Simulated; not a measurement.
Runs of the program on Ga2AsP. The structure is trigonal, space group R3m (No. 160). Conventional cell: a = 3.930 Å, b = 3.930 Å, c = 19.252 Å, α = 90.00°, β = 90.00°, γ = 120.00°. As (site symmetry 3m) is surrounded by 4 Ga at 2.42 to 2.45 Å. Ga (site symmetry 3m) has 1 P at 2.36 Å and 3 As at 2.42 Å as nearest neighbours. Ga (site symmetry 3m) has 3 P at 2.39 Å and 1 As at 2.45 Å as nearest neighbours. Around P (site symmetry 3m) lie 4 Ga at 2.36 to 2.39 Å. The cell comes from a database or a generator and needn't be the stable form of this composition.

| level | cutoff (eV) | gap on the mesh (eV) | pressure (GPa) | largest force (eV/Å) |
| --- | --- | --- | --- | --- |
| PBE0 | 420 | 2.50 | 0.5 | 0.02 |
| LDA | 420 | (b) | -2.5 | 0.01 |
| r2SCAN0 | 500 | (a) | -1.0 | 0.04 |
| r2SCAN | 500 | 1.46 | 0.1 | 0.02 |
| PBEsol | 420 | (c) | -0.4 | 0.02 |
| HSE06 | 420 | 1.87 | 0.7 | 0.03 |

Alike in all rows: task projected density of states; potentials or basis built-in PAW; no spin polarisation; cell as given; k mesh 5 × 5 × 5; smearing fermi-dirac 0.05 eV.

Problem. Fill in the values left out.

Solution. (a) 2.75; (b) 0.79; (c) 0.92.

Caveats: odd divisions of the mesh miss points on the zone boundary, where band edges often lie, so the gap on the mesh can be too wide; the PAW data sets come from PBE, with cores solved anew for the run's functional, which leaves a small shift of forces and pressure; the density of states is complete only up to the lowest level of the last band computed; the thresholds are loose for stress (some runs).

A k mesh can miss the band edges, and the runs leave out spin-orbit coupling on As, Ga.

Cost: 6 timed runs behind this (inputs of 4 atoms) took 8.2 s to 2.3 min of wall time each (median 51 s), on 2 threads of Intel Xeon Platinum 8488C (Sapphire Rapids). Launch command: `dft run input.yaml --threads 2 --pin off --max-ram 5632MiB --backend cpu --events-out ev --progress --plain --runs-dir out`. The hosts were shared, so the times are rough. The program was a development build.
